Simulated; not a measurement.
The system is SiO2.

```xyz
12
Lattice="5.0691 0.0000 0.0000 -2.5345 4.3899 0.0000 0.0000 0.0000 8.5585" Properties=species:S:1:pos:R:3 pbc="T T T"
Si    0.0000    2.9266    3.7411
Si    0.0000    2.9266    0.5381
Si    2.5345    1.4633    4.8174
Si    2.5345    1.4633    8.0204
O     2.1354    0.0000    0.0000
O     0.0000    2.9266    2.1396
O     2.5345    1.4633    6.4189
O    -1.4668    2.5406    4.2792
O     1.4668    2.5406    0.0000
O     2.9337    0.0000    4.2792
O     1.0677    1.8493    4.2792
O    -1.0677    1.8493    0.0000
```

The cell comes from a database or a generator and needn't be the stable form of this composition.

Base run:

* Program: an electronic-structure code
* Functional: r2SCAN
* Potentials or basis: built-in PAW
* Cutoff: 500 eV (not typed: the program's choice for these potentials)
* k mesh: 6 × 6 × 3
* Occupations: fermi-dirac, width 0.05 eV
* Spin: no spin polarisation

Its results: band gap on the k mesh 6.20 eV, indirect (least direct gap 6.22 eV); pressure 0.1 GPa; largest force 0.031 eV/Å.

The run is repeated on the same cell with these changes: functional from r2SCAN to LDA; cutoff from 500 eV (not typed: the program's choice for these potentials) to 420 eV (not typed: the program's choice for these potentials). What comes out?

Band gap on the k mesh 5.41 eV, indirect (least direct gap 5.43 eV); pressure -1.4 GPa; largest force 0.058 eV/Å.

r2SCAN gives the wider gap, since meta-GGAs in the generalised Kohn-Sham scheme recover part of the derivative discontinuity.

Caveats: odd divisions of the mesh miss points on the zone boundary, where band edges often lie, so the gap on the mesh can be too wide; the PAW data sets come from PBE, with cores solved anew for the run's functional, which leaves a small shift of forces and pressure; the density of states is complete only up to the lowest level of the last band computed.

A k mesh can miss the band edges.

Timing: of two timed runs behind this (inputs of 12 atoms), the shorter took 20 s of wall time and the longer 34 s, on 4 threads of Arm Neoverse V1. Launch command: `dft run input.yaml --threads 4 --pin off --max-ram 11264MiB --backend cpu --events-out ev --progress --plain --runs-dir out`. The hosts were shared, and the program was a development build.
